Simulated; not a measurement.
## SiNi$_{3}$ (Pm-3m), an elastic constant from a strain scan

These are results of DFT PBE, scalar-relativistic, plane waves, PAW, not measurements. Cutoff 420 eV, Γ-centred 14×14×14 k-points, Gaussian smearing of 0.15 eV. No spin polarisation. A magnetic state may lie lower. Energies are free energies at this smearing, counted from the undisturbed cell; pressure is positive in compression.

The starting cell (relaxed at this level; it needn't be the usual structure):

```xyz
4
Lattice="3.5063 0.0000 0.0000 0.0000 3.5063 0.0000 0.0000 0.0000 3.5063" Properties=species:S:1:pos:R:3 pbc="T T T"
Si    0.0000    0.0000    0.0000
Ni    0.0000    1.7531    1.7531
Ni    1.7531    0.0000    1.7531
Ni    1.7531    1.7531    0.0000
```

The cell is strained by ε times the Voigt pattern (0, 0, 0, 0, 1, 0) (xx, yy, zz, yz, xz, xy; engineering shear) with fractional coordinates fixed. The cell holds 4 atoms in V0 = 43.11 Å³. The stress column is τ = (1/V0) dE/dε, got from the stress tensor σ (compression positive) at each point as −det(1 + εP) σ : P(1 + εP)⁻¹, with P the pattern as a tensor.

```csv
ε,ΔE (meV/atom),τ (GPa)
-0.0525,12.176,-6.947
-0.0450,8.928,-5.932
-0.0375,6.190,-4.927
-0.0300,3.956,-3.931
-0.0150,0.987,-1.959
0.0000,0.000,0.000
0.0150,0.987,1.959
0.0300,3.956,3.931
0.0375,6.190,4.927
0.0450,8.928,5.932
0.0525,12.176,6.947
0.0600,?,?
```

Question: Which combination of elastic constants does this scan measure, and how large is it?

Answer: For small ε, τ = τ0 + Kε with K = pᵀCp, which for this pattern is C44 in the cubic axes. The parabola through τ at ε = -0.0150, 0 and 0.0150 has slope K = 131 GPa at zero. The energies per cell, E = NΔE, of the same two points give K = 2[E(ε₊)/ε₊ − E(ε₋)/ε₋]/[(ε₊ − ε₋)V0] = 130 GPa, in agreement.

Question: Predict the withheld row at ε = 0.0600 from the harmonic law, and compare.

Answer: ΔE = V0(τ0 ε + Kε²/2)/N = 15.808 meV/atom and τ = 7.83 GPa. The calculation gives 15.939 meV/atom and 7.97 GPa, a miss of 0.8 % of the harmonic energy, so the harmonic law still holds here.

In a metal these slopes depend on the k mesh and the smearing.

Cost: 7 runs of about 3.6 core-minutes in all, on Intel Xeon Platinum 8259CL (Skylake/Cascade Lake) (shared hosts).